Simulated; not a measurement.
ZrNi:

```
CELL_PARAMETERS angstrom
1.63400 -4.96850 0.00000
1.63400 4.96850 0.00000
0.00000 0.00000 4.10100
ATOMIC_POSITIONS crystal
Zr 0.36090 0.63910 0.75000
Zr 0.63910 0.36090 0.25000
Ni 0.08170 0.91830 0.75000
Ni 0.91830 0.08170 0.25000
```

* Program: an electronic-structure code
* Task: relaxation of cell and atoms
* Functional: PBEsol
* Dispersion: D4
* Potentials or basis: built-in PAW
* Cutoff: 420 eV (not typed: the program's choice for these potentials)
* k mesh: 9 × 9 × 7
* Occupations: fermi-dirac, width 0.05 eV
* Spin: collinear spin, ferromagnetic start
* Starting moments: [0.0, 0.0, 1.0, 1.0] μB

At the start: volume 16.65 Å³/atom.

Problem. How do energy, volume and symmetry change on relaxing?

Solution. It ends after 6 steps and the volume is 15.99 Å³/atom (-4.0 %); space group Cmcm (No. 63, to 0.05 Å); moment 0.00 μB per cell.

Step by step:
| step | energy change (eV) | largest force (eV/Å) | volume (Å³) |
| --- | --- | --- | --- |
| 1 | 0.0000 | 0.0770 | 66.59 |
| 2 | -0.0522 | 0.0703 | 64.20 |
| 3 | -0.0535 | 0.0557 | 64.09 |
| 4 | -0.0548 | 0.0109 | 63.94 |
| 5 | -0.0549 | 0.0013 | 63.94 |
| 6 | -0.0543 | 0.0011 | 63.94 |

Final structure:
```
Zr Ni
1.0
     1.62363   -4.92078    0.00000
     1.62363    4.92078    0.00000
     0.00000    0.00000    4.00156
Zr Ni
2 2
Direct
  0.36069 0.63931 0.75000
  0.63931 0.36069 0.25000
  0.08299 0.91701 0.75000
  0.91701 0.08299 0.25000
```

Caveat: the plane-wave basis is chosen anew once the cell has moved, so the energies of steps on either side of that aren't comparable; pairwise dispersion overbinds metals, which lowers pressure and volume; the PAW data sets come from PBE, with cores solved anew for the run's functional, which leaves a small shift of forces and pressure; the starting moments weren't kept.

A run of the PBEsol+D4 cell relaxation behind this (4 atoms in its input) took 3.5 min of wall time on one thread of Intel Xeon at 2.3 GHz, with a peak memory of 0.68 GiB. Launch command: `dft run input.yaml --threads 1 --pin off --max-ram 3584MiB --backend cpu --events-out ev --progress --plain --runs-dir out`. The host was shared, so the time is rough. The program was a development build.
